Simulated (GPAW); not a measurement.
Crystal: MnPd.

```
Pd Mn
1.0
     2.87700    0.00000    0.00000
     0.00000    2.87700    0.00000
     0.00000    0.00000    3.58500
Pd Mn
1 1
Cartesian
  1.4385 1.4385 1.7925
  0.0000 0.0000 0.0000
```

```yaml
Program: GPAW 26.7.0
Task: relaxation of cell and atoms
Functional: BLYP
Potentials_or_basis: PAW data sets generated in the run's folder for this functional
Cutoff: 600 eV
Basis: pw
k_mesh: 6 × 6 × 5
Occupations: fermi-dirac, width 0.05 eV
Spin: collinear spin, ferromagnetic start
Starting_moments: "[0.0, 4.0] μB"
```

At the start: pressure 8.1 GPa; volume 14.84 Å³/atom.

Problem. How do energy, volume and symmetry change on relaxing?

Solution. Over 4 steps the energy falls by 21.3 meV/atom and the volume is 15.76 Å³/atom (+6.2 %); space group P4/mmm (No. 123, to 0.05 Å); moment 4.21 μB per cell.

Step by step:
| step | energy change (eV) | largest force (eV/Å) | pressure (GPa) | volume (Å³) |
| --- | --- | --- | --- | --- |
| 1 | 0.0000 | 0.0000 | 8.10 | 29.67 |
| 2 | -0.0206 | 0.0000 | 5.66 | 30.15 |
| 3 | -0.0425 | 0.0000 | 0.57 | 31.37 |
| 4 | -0.0427 | 0.0000 | 0.07 | 31.51 |

Final structure:
```
Pd Mn
1.0
     2.93420    0.00000    0.00000
     0.00000    2.93420    0.00000
     0.00000    0.00000    3.66039
Pd Mn
1 1
Cartesian
  1.4671 1.4671 1.8302
  0.0000 0.0000 0.0000
```

Caveat: the k mesh is coarse (spacing up to 0.36 Å⁻¹), so the values aren't converged; each step starts from the last one's moments, so a moment once lost doesn't come back; the real-space grid changes only in steps as the cell moves.

Timing: the BLYP cell relaxation behind this (2 atoms in its input) took 2.7 min on one thread of Arm Neoverse V2. The host was shared, so the time is rough.
